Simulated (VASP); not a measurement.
ScAg3 under changes of volume

One of the cells (18.661 Å³/atom); the others are scaled copies at fixed shape and fractional positions:

```
Ag Sc
1.0
     0.00000    3.34186    3.34186
     3.34186    0.00000    3.34186
     3.34186    3.34186    0.00000
Ag Sc
3 1
Direct
  0.50000 0.50000 0.50000
  0.75000 0.75000 0.75000
  0.25000 0.25000 0.25000
  0.00000 0.00000 0.00000
```

The cell comes from a database or a generator and needn't be the stable form of this composition.

- Program: VASP 6.6.1
- Functional: PBE
- Potentials or basis: VASP PAW PBE potentials, release 64 (Ag, Sc_sv)
- Cutoff: 520 eV
- k mesh: 7 × 7 × 7
- Occupations: fermi-dirac, width 0.05 eV
- Spin: no spin polarisation

```tsv
volume (Å³/atom)	energy over the lowest point (meV/atom)	pressure (GPa)
17.197	42.37	9.4
17.563	23.85	6.8
17.929	?	?
18.661	0.00	0.5
19.027	0.67	-1.1
19.393	4.82	-2.6
```

Question: What does the run at 17.929 Å³/atom give?

Answer: Energy over the lowest point 11.06 meV/atom; pressure 4.4 GPa.

Worked out: A Birch-Murnaghan fit of order 3 (a polynomial in V^(-2/3)) to the other rows has its minimum at 18.78 Å³/atom with B0 = V·E''(V) = 85 GPa and B' = 5.3. It gives 11.04 meV/atom at 17.929 Å³/atom, against the run's 11.06, and -dE/dV = 4.5 GPa, against 4.4.

Energies are extrapolated to zero smearing.

Run times: 6 timed runs behind this (PBE equation of state; inputs of 4 atoms) took 19 to 20 s of wall time each (median 20 s), on one MPI rank of Intel Xeon 6975P-C (Granite Rapids). Launch command: `mpirun -np 1 vasp_std > vasp.out`. The hosts were shared with other jobs, which can slow a run.
